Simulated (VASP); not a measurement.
Input of a VASP 6.6.1 run:

INCAR

```
PREC = Accurate
ENCUT = 500
EDIFF = 1E-7
ISMEAR = 0
SIGMA = 0.02
LREAL = False
LASPH = True
NELM = 60
ALGO = Normal
ISIF = 2
LWAVE = False
LCHARG = True
GGA = PE
LELF = True
LVHAR = True
```

The input KPOINTS:

```
regular mesh
0
Gamma
  5 5 4
```

POSCAR

```
MgSi
1.0
    2.9083940000      0.0000000000      0.0000000000
    0.0000000000      2.9083940000      0.0000000000
    0.0000000000      0.0000000000      4.1034270000
Si Mg
1 1
Direct
    0.5000000000      0.5000000000      0.5000000000
    0.0000000000      0.0000000000      0.0000000000
```

Potentials or basis: VASP PAW PBE potentials, release 64 (Si_GW, Mg_GW).

The run is started by

```console
$ cat potpaw_PBE.64/Si_GW/POTCAR potpaw_PBE.64/Mg_GW/POTCAR > POTCAR
$ mpirun -np 1 vasp_std > vasp.out
```

(1) Predict the pressure.

(2) What does it give for the band gap on the k mesh?

Results:

(1) 0.4 GPa.

(2) none (metal or under the smearing width).

Caveat: the k mesh is coarse (spacing up to 0.43 Å⁻¹), so the values aren't converged.

Time and hardware: the PBE single point behind this (2 atoms in its input) needed 6 s of wall time on one MPI rank of Intel Xeon 6975P-C (Granite Rapids). The host was shared, so the time is rough.
